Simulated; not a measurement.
Crystal: SnSb (Stistaite).

```xyz
2
Lattice="2.1534 1.2433 3.5737 -2.1534 1.2433 3.5737 0.0000 -2.4865 3.5737" Properties=species:S:1:pos:R:3 pbc="T T T"
Sb    0.0000    0.0000    5.3606
Sn    0.0000    0.0000    0.0000
```

| Item | Value |
| --- | --- |
| Program | unnamed code |
| Task | relaxation of cell and atoms |
| Functional | revPBE |
| Dispersion | D3(BJ) |
| Potentials or basis | all-electron LAPW, scalar-relativistic |
| Basis error allowed | 0.001 eV/atom |
| k mesh | 8 × 8 × 8 |
| Occupations | fermi-dirac, width 0.05 eV |
| Spin | no spin polarisation |

At the start: volume 28.70 Å³/atom.

Question: Where does the relaxation end?

Answer: Over 5 steps the energy falls by 6.0 meV/atom and the volume is 27.81 Å³/atom (-3.1 %); space group Fm-3m (No. 225, to 0.05 Å).

Step by step:
```csv
step,energy change (eV),largest force (eV/Å),volume (Å³)
1,0.0000,0.0000,57.41
2,-0.0079,0.0000,54.56
3,-0.0119,0.0000,55.69
4,-0.0119,0.0000,55.62
5,-0.0119,0.0000,55.62
```

Final structure:
```xyz
2
Lattice="2.1423 1.2368 3.4984 -2.1423 1.2368 3.4984 0.0000 -2.4737 3.4984" Properties=species:S:1:pos:R:3 pbc="T T T"
Sb    0.0000    0.0000    5.2475
Sn    0.0000    0.0000    0.0000
```

Timing: the revPBE+D3(BJ) cell relaxation behind this (2 atoms in its input) took 52 s of wall time on one thread of Arm Neoverse V1, with a peak memory of 0.43 GiB. Launch command: `dft run input.yaml --threads 1 --pin off --max-ram 3072MiB --backend cpu --events-out ev --progress --plain --runs-dir out`. The host was shared with other jobs. The program was a development build.
